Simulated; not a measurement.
**LaHg under compression and expansion**

```cif
data_structure
_symmetry_space_group_name_H-M 'Pm-3m'
_symmetry_Int_Tables_number 221
_cell_length_a 3.8370
_cell_length_b 3.8370
_cell_length_c 3.8370
_cell_angle_alpha 90.000
_cell_angle_beta 90.000
_cell_angle_gamma 90.000
_cell_volume 56.49
loop_
_atom_site_label
_atom_site_type_symbol
_atom_site_symmetry_multiplicity
_atom_site_Wyckoff_symbol
_atom_site_fract_x
_atom_site_fract_y
_atom_site_fract_z
_atom_site_occupancy
La1 La 1 b 0.50000 0.50000 0.50000 1
Hg1 Hg 1 a 0.00000 0.00000 0.00000 1
```

The runs use the primitive cell with vectors (3.837, 0.000, 0.000), (0.000, 3.837, 0.000), (0.000, 0.000, 3.837) Å, to which the k mesh refers.

The structure is cubic, space group Pm-3m (No. 221). The conventional cell has a = 3.837 Å, b = 3.837 Å, c = 3.837 Å, α = 90.00°, β = 90.00°, γ = 90.00°. La (site symmetry m-3m) has 8 Hg at 3.32 Å as nearest neighbours. Around Hg (site symmetry m-3m) lie 8 La at 3.32 Å.

The cell is COD entry 1523850, as deposited and not checked against the literature; nothing was relaxed.

Spin–orbit coupling is left out, though it moves levels of the heavy atoms by tenths of an eV or more.

All numbers are computed: DFT, PBE, all-electron LAPW, scalar-relativistic; DFT, PBE, PAW with the program's default frozen-core files, scalar-relativistic.

For LAPW: a Γ-centred 11×11×11 k mesh, Fermi–Dirac smearing of 0.08 eV, basis error target 1 meV/atom, no spin polarisation. PAW takes a cutoff of 420 eV at this cell. The runs share mesh, smearing and spin set-up. Plane-wave (PAW) pressures include the program's estimate of the Pulay term.

The cell above is scaled evenly, with fractional coordinates and shape held.

```tsv
V/V(cell)	V (Å³/atom)	P, LAPW (GPa)	P, PAW (GPa)
0.9405	26.565	8.04	8.02
0.9800	27.680	4.90	4.88
1.0000	28.245	3.53	3.52
1.0200	28.810	2.31	2.29
1.0600	29.940	0.19	0.18
```

Cost: 10 timed runs behind this (inputs of 2 atoms) needed 3.3 to 15 s of wall time each (median 9.3 s), on one thread of Intel Xeon 6975P-C (Granite Rapids). Launch command: `dft run input.yaml --threads 1 --pin off --max-ram 2048MiB --backend cpu --events-out ev --progress --plain --runs-dir out`. The hosts were shared with other jobs. The program was a development build.
